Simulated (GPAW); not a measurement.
# Te2Pd (Merenskyite) (P-3m1) in GPAW: band structure with TPSS

Aim: the band structure of Te2Pd (Merenskyite) with TPSS.

All numbers are computed with GPAW 26.7.0; they aren't measurements. Logs are shortened: lines on timing, memory, paths and dates and some standing lists are left out, and cuts for length are marked. The log counts tension as positive stress, the text compression.

## Step 1: The crystal as given

Symmetry: P-3m1, No. 164, trigonal system. Conventional cell: a = 4.037 Å, b = 4.037 Å, c = 5.126 Å, α = 90.00°, β = 90.00°, γ = 120.00°. Around Te (site symmetry 3m) lie 3 Pd at 2.66 Å. Pd (site symmetry -3m) has 6 Te at 2.66 Å as nearest neighbours.

## Step 2: Band structure, TPSS, spin-orbit coupling, no magnetisation

Input file run.py:

```python
import numpy as np
from ase.dft.bandgap import bandgap
from ase.io import read, write
from ase.units import GPa
from gpaw import GPAW, PW
from gpaw.spinorbit import soc_eigenstates

atoms = read('POSCAR')

calc = GPAW(mode=PW(600),
            xc='MGGA_X_TPSS+MGGA_C_TPSS',
            kpts={'size': (6, 6, 4), 'gamma': True},
            occupations={'name': 'fermi-dirac', 'width': 0.05},
            nbands=26,
            convergence={'density': 1e-05, 'energy': 1e-05},
            eigensolver='davidson',
            maxiter=150,
            txt='gpaw.txt')
atoms.calc = calc
energy = atoms.get_potential_energy()
forces = atoms.get_forces()
stress = atoms.get_stress()
calc.write('gs.gpw')
write('result.traj', atoms)
print(f'Energy: {energy:.6f} eV')
print('Forces (eV/A):')
print(forces.round(4))
print('Stress (GPa):', (stress / GPa).round(3))
print('Fermi level:', round(calc.get_fermi_level(), 4), 'eV')
print(f'Gap: {bandgap(calc)[0]:.4f} eV, direct: {bandgap(calc, direct=True)[0]:.4f} eV')

path = atoms.cell.bandpath('GMKGALHA,LM,KH', npoints=80, eps=1e-4)
bs_calc = calc.fixed_density(kpts=path, symmetry='off', nbands=42,
                             convergence={'bands': 'CBM+6.0', 'eigenstates': 1e-6}, txt='bands.txt')
bs = bs_calc.band_structure()
bs.write('bs.json')
print(f'Gap on the path: {bandgap(bs_calc)[0]:.4f} eV')

soc = soc_eigenstates(bs_calc, theta=0, phi=0, ignore_xc_potential=True)
np.savetxt('soc_bands.dat', soc.eigenvalues(), fmt='%.4f')
mesh = soc_eigenstates('gs.gpw', theta=0, phi=0, ignore_xc_potential=True)
np.savetxt('soc_mesh.dat', mesh.eigenvalues(), fmt='%.4f')
print('Fermi level with spin-orbit coupling:', round(mesh.fermi_level, 4), 'eV')
```

Input file POSCAR:

```
Te2Pd
1.0
    4.0365000000      0.0000000000      0.0000000000
   -2.0182500000      3.4957115424      0.0000000000
    0.0000000000      0.0000000000      5.1262000000
Te Pd
2 1
Direct
    0.6666666667      0.3333333333      0.7500000000
    0.3333333333      0.6666666667      0.2500000000
    0.0000000000      0.0000000000      0.0000000000
```

Potentials or basis: GPAW PAW data sets (gpaw-data 1.2.1), pw.

On the command line:

```
OMP_NUM_THREADS=1 python run.py
```

gpaw.txt:

```text
__  _  _
 | _ |_)|_||  |
 |__||  | ||/\| - 26.7.0

Input parameters:
  mode=PW(ecut=600.0),
  convergence={'density': 1e-05, 'energy': 1e-05},
  eigensolver=Davidson(niter=2),
  kpts=MonkhorstPack(size=(6, 6, 4), gamma=True),
  maxiter=150,
  nbands=26,
  occupations=Occupations(name='fermi-dirac', width=0.05),
  xc=XC(name='MGGA_X_TPSS+MGGA_C_TPSS')

Diagonalizing LCAO Hamiltonian
Converting LCAO to pw mode

             Te

         Te

       Pd

Atoms  # Å, Bohr magnetons
|   | symbol |         x |        y |        z |    initial magnetic moments |
|---|--------|-----------|----------|----------|-----------------------------|
| 0 |     Te |  2.018250 | 1.165237 | 3.844650 | ( 0.0000,  0.0000,  0.0000) |
| 1 |     Te | -0.000000 | 2.330474 | 1.281550 | ( 0.0000,  0.0000,  0.0000) |
| 2 |     Pd |  0.000000 | 0.000000 | 0.000000 | ( 0.0000,  0.0000,  0.0000) |

Unit cell  # Å
| periodic |         x |        y |        z |  lengths |     angles |
|----------|-----------|----------|----------|----------|------------|
|      yes |  4.036500 | 0.000000 | 0.000000 | 4.036500 |  90.000000 |
|      yes | -2.018250 | 3.495712 | 0.000000 | 4.036500 |  90.000000 |
|      yes |  0.000000 | 0.000000 | 5.126200 | 5.126200 | 120.000000 |

Number of symmetries: 12
Symmetry operations  # r_c * U_cc + t_c -> r_c
|    | kind |            matrix            |
|----|------|------------------------------|
|  0 |  σ   |  1, 1, 0,  0,-1, 0,  0, 0, 1 |
|  1 |  S6  |  1, 1, 0, -1, 0, 0,  0, 0,-1 |
|  2 |  E   |  1, 0, 0,  0, 1, 0,  0, 0, 1 |
|  3 |  C2  |  1, 0, 0, -1,-1, 0,  0, 0,-1 |
|  4 |  C2  |  0, 1, 0,  1, 0, 0,  0, 0,-1 |
|  5 |  C3  |  0, 1, 0, -1,-1, 0,  0, 0, 1 |
|  6 |  S6  |  0,-1, 0,  1, 1, 0,  0, 0,-1 |
|  7 |  σ   |  0,-1, 0, -1, 0, 0,  0, 0, 1 |
|  8 |  σ   | -1, 0, 0,  1, 1, 0,  0, 0, 1 |
|  9 |  i   | -1, 0, 0,  0,-1, 0,  0, 0,-1 |
| 10 |  C3  | -1,-1, 0,  1, 0, 0,  0, 0, 1 |
| 11 |  C2  | -1,-1, 0,  0, 1, 0,  0, 0,-1 |

BZ-sampling:
  Number of BZ points: 144
  Number of IBZ points: 24

  Monkhorst-Pack size: [6, 6, 4]
  Monkhorst-Pack shift: [0.08333333333333333, 0.08333333333333333, 0.125]

K-points  # in reciprocal-cell coordinates
|     |                                coordinates |     weight |
|-----|--------------------------------------------|------------|
|   0 | (  0.00000000,   0.00000000,   0.00000000) | 0.00694444 |
|   1 | (  0.00000000,   0.00000000,   0.25000000) | 0.01388889 |
|   2 | (  0.00000000,   0.00000000,   0.50000000) | 0.00694444 |
|   3 | (  0.16666667,   0.00000000,  -0.25000000) | 0.04166667 |
|   4 | (  0.16666667,   0.00000000,   0.00000000) | 0.04166667 |
|   5 | (  0.16666667,   0.00000000,   0.25000000) | 0.04166667 |
|   6 | (  0.16666667,   0.00000000,   0.50000000) | 0.04166667 |
|   7 | (  0.33333333,  -0.16666667,   0.00000000) | 0.04166667 |
|   8 | (  0.33333333,  -0.16666667,   0.25000000) | 0.08333333 |
|   9 | (  0.33333333,  -0.16666667,   0.50000000) | 0.04166667 |
| ... |                                            |            |
|  23 | (  0.50000000,   0.50000000,   0.50000000) | 0.02083333 |

Plane wave coefficients: 2430
Cutoff: 600.0 eV

Spin-components: 1 (collinear spins)
Bands:           26
Projectors:      16
Spin-degeneracy: 2
Datatype:        complex128

Parallelization:
  kpt:    1
  domain: 1
  band:   1

Density:
  Valence electrons: 28.0
  Components: 1
  Grid points: [24 24 30]
  Charge: 0.0  # |e|

Potential:
  Grid points: [24 24 30]

species:
  Te:
    name:    Tellurium
    Z:       52.0
    valence: 6
    core:    46
    charge:  0.0  # [|e|]
    compensation charges:
      type: gauss
      rc: 0.36  # [Å]
      lmax: 2
    cutoffs:
      filter: 2.09  # [Å]
      core: 3.17  # [Å]
    projectors
    | kind |    occ | energy [eV] | rcut [Å] |
    |------|--------|-------------|----------|
    |   5s |  2.000 |     -15.089 |    1.180 |
    |   5p |  4.000 |      -5.955 |    1.196 |
    |    s |        |      12.123 |    1.180 |
    |    p |        |      21.256 |    1.196 |
    |    d |        |       0.000 |    1.238 |

    Using partial waves for Te as LCAO basis

  Pd:
    name:    Palladium
    Z:       46.0
    valence: 16
    core:    30
    charge:  0.0  # [|e|]
    compensation charges:
      type: gauss
      rc: 0.38  # [Å]
      lmax: 2
    cutoffs:
      filter: 2.38  # [Å]
      core: 2.28  # [Å]
    projectors
    | kind |    occ | energy [eV] | rcut [Å] |
    |------|--------|-------------|----------|
    |   5s |  0.000 |      -3.315 |    1.228 |
    |   4p |  6.000 |     -51.209 |    1.360 |
    |   5p |  0.000 |      -0.314 |    1.360 |
    |   4d | 10.000 |      -4.047 |    1.228 |
    |    s |        |      23.896 |    1.228 |
    |    d |        |      23.165 |    1.228 |

    Using partial waves for Pd as LCAO basis

Reference energy: -506808.857586  # eV

eigensolver:
  Davidson
  Converge bands: occupied
  niter=2

density mixing:
  MSR1-Mixer
  Pratt-step length: 0.05
  Maximum mixing coefficient: 0.75
  Old densities: 10
  SVD Regularization: 0.005
  Good broyden scale: 1.0
  Trust region scale: 1.0
  Backstep threshold: 4.0
  History deletion threshold: 6.0
  Fourier metric: weight=20.0, sigma=0.015

occupation numbers:
  Fermi-Dirac:
    width: 0.0500  # eV

poisson solver:
  ecut: 4800.0  # eV

xc functional:
  name: MGGA_X_TPSS+MGGA_C_TPSS with 2 nearest neighbor stencil

convergence criteria:
- Maximum integral of absolute [dens]ity change: 1e-05 electrons / valence electron
- Maximum [total energy] change in last 3 cyles: 1e-05 eV / valence electron
- Maximum integral of absolute [eigenst]ate change: 4e-08 eV^2 / valence electron
maximum number of iterations: 150

SCF iterations
|iter     | |      energy | eigst |  dens |
|---------|-|-------------|-------|-------|
|iter:   1| |  208.248819 | +2.52 |       |
|iter:   2| |  -28.735811 | +0.48 | -0.74 |
|iter:   3| |  -29.127028 | -1.06 | -0.92 |
|iter:   4| |  -28.272648 | -1.55 | -1.05 |
|iter:   5| |  -28.160172 | -2.20 | -1.25 |
|iter:   6| |  -28.077833 | -2.47 | -1.33 |
|iter:   7| |  -28.042888 | -2.61 | -1.52 |
|iter:   8| |  -28.038665 | -3.25 | -1.80 |
|iter:   9| |  -28.036481 | -3.30 | -1.97 |
|iter:  10| |  -28.036505 | -4.04 | -2.36 |
|iter:  11| |  -28.036379c| -4.17 | -2.44 |
|iter:  12| |  -28.035807 | -4.14 | -2.61 |
|iter:  13| |  -28.035779 | -5.24 | -3.05 |
|iter:  14| |  -28.035781c| -6.38 | -3.90 |
|iter:  15| |  -28.035781c| -6.79 | -4.23 |
|iter:  16| |  -28.035782c| -7.36 | -5.20c|
|iter:  17| |  -28.035782c| -7.83c| -5.79c|

Converged in 17 steps
Energy contributions relative to reference atoms: (reference = -506808.857586)

Energy contributions:
  Kinetic:           6.209968
  Coulomb:          -9.838597
  Zero:              0.250625
  External:          0.000000
  Xc:              -24.650545
  Entropy:          -0.014465
  Spinorbit:         0.000000
  ----------------------------
  Free energy:     -28.043014
  Extrapolated:    -28.035782

dipole moment: (-6.016075, -10.420148, -15.280369)  # |e|*Ang

Fermi level: 8.248
Eigenvalues  # (at kpt = [0.000, 0.000, 0.000])
| band index |      eig [eV] | occ [0-2] |
|------------|---------------|-----------|
|          0 |       -43.555 |     2.000 |
|        ... |               |           |
|          5 |         1.829 |     2.000 |
|          6 |         2.679 |     2.000 |
|          7 |         2.679 |     2.000 |
|          8 |         4.423 |     2.000 |
|          9 |         4.423 |     2.000 |
|         10 |         5.716 |     2.000 |
[... 8 lines left out ...]
|         19 |        14.529 |     0.000 |
|         20 |        17.659 |     0.000 |
|        ... |               |           |
|         25 |        19.006 |     0.000 |

No gap
No difference between direct/indirect transitions

Forces  # eV/Ang
|       x |       y |        z |
|---------|---------|----------|
| 0.00000 | 0.00000 | -0.82758 |  # Te   0
| 0.00000 | 0.00000 |  0.82758 |  # Te   1
| 0.00000 | 0.00000 |  0.00000 |  # Pd   2

Stress tensor  # eV/Ang^3
|         x |         y |         z |
|-----------|-----------|-----------|
| -0.030941 | -0.000000 |  0.000000 |
| -0.000000 | -0.030941 | -0.000000 |
|  0.000000 | -0.000000 | -0.027658 |

# Writing to gs.gpw (mode='')
```

It took 13 min on 1 thread of Arm Neoverse N1, shared host; peak memory 0.54 GiB.

What came out:

| Quantity | Value |
| --- | --- |
| Free energy | -28.0430 eV |
| Pressure | 4.8 GPa |
| Largest force | 0.828 eV/Å |
| Band gap along the path | none (metal or under the smearing width) |

Forces in eV/Å, atoms in the order of the input:
```
Te   0.000  0.000 -0.828
Te   0.000  0.000  0.828
Pd   0.000  0.000  0.000
```

Levels at the corners of the path, in eV from the Fermi level:
```
point  band 25  band 26  band 27  band 28  band 29  band 30  band 31  band 32
    Γ     0.09     0.09     0.59     0.59     0.96     0.96     1.74     1.74
    M    -2.96    -2.96    -2.55    -2.55     0.05     0.05     2.29     2.29
    K    -2.04    -2.04    -1.66    -1.66    -0.49    -0.49    -0.37    -0.37
    Γ     0.09     0.09     0.59     0.59     0.96     0.96     1.74     1.74
    A    -0.99    -0.99    -0.56    -0.56     1.56     1.56     2.00     2.00
    L    -2.47    -2.47    -0.43    -0.43     0.29     0.29     1.23     1.23
    H    -2.86    -2.86    -2.83    -2.83     2.17     2.17     2.50     2.50
    A    -0.99    -0.99    -0.56    -0.56     1.56     1.56     2.00     2.00
    L    -2.47    -2.47    -0.43    -0.43     0.29     0.29     1.23     1.23
    M    -2.96    -2.96    -2.55    -2.55     0.05     0.05     2.29     2.29
    K    -2.04    -2.04    -1.66    -1.66    -0.49    -0.49    -0.37    -0.37
    H    -2.86    -2.86    -2.83    -2.83     2.17     2.17     2.50     2.50
```

Caveat: spin-orbit coupling was added after a scalar SCF, so levels and gaps hold it while energy, forces, pressure and moments don't; this program's spin-orbit splittings come out too wide for heavy elements; the PAW data sets were made with another functional, which shifts forces and pressure a little; the cell's inner coordinates are idealised or old, which leaves forces on the atoms.
